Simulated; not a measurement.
## What DFT gives for Na3PS3O

```
CELL_PARAMETERS angstrom
4.80305 5.83118 0.00000
4.80305 -5.83118 0.00000
0.00000 0.00000 -5.99193
ATOMIC_POSITIONS crystal
O 0.80300 0.19700 0.38860
O 0.19700 0.80300 0.88860
S 0.61910 0.38090 0.72790
S 0.38090 0.61910 0.22790
Na 0.31500 0.08340 0.75050
Na 0.68500 0.91660 0.25050
Na 0.91660 0.68500 0.75050
Na 0.08340 0.31500 0.25050
S 0.68940 0.95480 0.77470
S 0.31060 0.04520 0.27470
S 0.04520 0.31060 0.77470
S 0.95480 0.68940 0.27470
P 0.79400 0.20600 0.64500
P 0.20600 0.79400 0.14500
Na 0.36840 0.63160 0.70620
Na 0.63160 0.36840 0.20620
```

Method: PBE, no spin polarisation; PAW, plane waves to 420 eV, 4×4×5 Γ-centred mesh, fermi-dirac occupations (width 0.1 eV), atoms fixed.

What is the character of the valence top and the conduction bottom?

Within 0.7 eV of the edges, the states project mainly on S p (92 %) below the gap and on S p (38 %), P s (21 %) and Na s (13 %) above it.

What does the stress say?

The pressure is 0.1 GPa (compression positive), so with the atoms held at these fractions the cell is close to zero pressure.

Is it stable against the elements?

-1.24 eV an atom against the elements' usual phases (free molecules for gases, crystals otherwise, with no correction for O₂ or N₂), so it is bound against them; other compounds may still compete. Relaxing would lower it.

What is the band gap?

The gap on the k mesh is 2.83 eV; the mesh may miss the band edges, so the true gap of this level can be smaller.

Which atom feels the largest force, and which way?

The largest is on P13 (and as large on other atoms): 0.34 eV/Å, components (0.00, -0.10, -0.33). It makes 167° with the line to a nearest neighbour, O1 at 1.54 Å, pointing away from it.

Origin: a database entry at a rescaled volume. Caveats: an odd or shifted mesh can miss the band edges, so this level's true gap may be smaller.

Run time: the run behind this (16 atoms in its input) needed 64 s of wall time on one thread (processor not recorded). The program was a development build.
